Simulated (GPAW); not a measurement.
BW2 in GPAW: the effect of functional

The system is BW2.

```
W B
1.0
    -2.78400    2.78400    2.37200
     2.78400   -2.78400    2.37200
     2.78400    2.78400   -2.37200
W B
4 2
Direct
  0.83080 0.66920 0.50000
  0.33080 0.83080 0.16160
  0.16920 0.33080 0.50000
  0.66920 0.16920 0.83840
  0.75000 0.75000 0.00000
  0.25000 0.25000 0.00000
```

Alike in all runs:

* Program: GPAW 26.7.0
* Task: band structure
* Cutoff: 800 eV
* Basis: pw
* k mesh: 5 × 5 × 5
* Occupations: fermi-dirac, width 0.05 eV
* Spin: no spin polarisation

| functional | potentials or basis | pressure (GPa) | largest force (eV/Å) |
| --- | --- | --- | --- |
| LDA | the program's PAW data sets (release 1.2.1) made for this functional | -10.5 | 0.11 |
| PBEsol | PAW data sets generated in the run's folder for this functional | -3.9 | 0.15 |
| RPBE | the program's PAW data sets (release 1.2.1) made for this functional | 8.8 | 0.17 |
| revPBE | the program's PAW data sets (release 1.2.1) made for this functional | ? | ? |
| BLYP | PAW data sets generated in the run's folder for this functional | 13.8 | 0.07 |

Q: What does the run with functional revPBE give?

A: Pressure 7.6 GPa; largest force 0.17 eV/Å.

Runs at the PBE level aren't shown here.

Wall time of the runs with 6 atoms in the input: BLYP band structure, 6 min; RPBE band structure, 6.5 min; revPBE band structure, 6.7 min; PBEsol band structure, 6.7 min; LDA band structure, 6.8 min. They ran on one thread of Arm Neoverse V1. Each time covers all that its run computed. The hosts were shared, so the times are rough.
